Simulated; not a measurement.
Relaxed structure of CCl4 on the (110) surface of InSb, one molecule per 60.6 Å² (the molecule's atoms stand last):

```yaml
crystal:
  lattice:
    - [9.25864, 0.00000, 0.00000]
    - [0.00000, 6.54685, 0.00000]
    - [0.00000, 0.00000, 25.51872]
  atoms:
    - { symbol: In, position: [0.25000, 0.50000, 0.31350] }
    - { symbol: In, position: [0.75000, 0.50000, 0.31350] }
    - { symbol: Sb, position: [0.50000, 0.25000, 0.31350] }
    - { symbol: Sb, position: [0.00000, 0.25000, 0.31350] }
    - { symbol: In, position: [0.50471, 0.06942, 0.41566] }
    - { symbol: In, position: [0.00412, 0.07397, 0.41642] }
    - { symbol: Sb, position: [0.75495, 0.81832, 0.39499] }
    - { symbol: Sb, position: [0.25330, 0.82104, 0.39341] }
    - { symbol: In, position: [0.75284, 0.49960, 0.47201] }
    - { symbol: In, position: [0.26047, 0.50180, 0.46958] }
    - { symbol: Sb, position: [0.00863, 0.30858, 0.50996] }
    - { symbol: Sb, position: [0.50355, 0.29144, 0.51125] }
    - { symbol: Cl, position: [0.90705, 0.94837, 0.58915] }
    - { symbol: C, position: [0.83181, 0.75634, 0.63227] }
    - { symbol: Cl, position: [0.75513, 0.87517, 0.68818] }
    - { symbol: Cl, position: [0.69271, 0.61962, 0.59717] }
    - { symbol: Cl, position: [0.96874, 0.58186, 0.65147] }
```

These are results of an electronic-structure code, DFT PBE+D3(BJ), scalar-relativistic, plane waves, PAW, not measurements. Plane waves to 420 eV, a k mesh through Γ of 2×3×1 on the computed 17-atom cell and Gaussian smearing (0.10 eV); no spin polarisation. A dipole correction removes the field between periodic images along c.

The slab and the molecular layer are also computed alone at these places.

**Question.** How does the adsorption energy per molecule split into interaction and deformation?

**Answer.** E_ads = -0.457 eV: interaction of the rigid parts -0.443 eV, deformation of the slab +0.014 eV, deformation of the molecule with its lateral interactions -0.028 eV.

**Question.** How much charge moves across the plane at z = 14.04 Å, midway between slab and molecule?

**Answer.** About 0.01 electrons a cell move up to the molecule; half the integral of |Δρ| is 0.16 e.

Wall-clock times, where recorded: PBE+D3(BJ) cell relaxation (2 atoms), 9.5 s; PBE+D3(BJ) single point (3 runs, 5 to 17 atoms), 4.8 to 34 s each; PBE+D3(BJ) relaxation (5 runs, 5 to 17 atoms), 9.5 s to 16 min each. They ran on 4 threads of various Arm Neoverse and Intel Xeon processors. Launch command of the longest: `dft run input.yaml --threads 4 --pin off --max-ram 10240MiB --backend cpu --events-out ev --progress --plain --runs-dir out`. Each time covers all that its run computed. The hosts were shared with other jobs. The program was a development build.
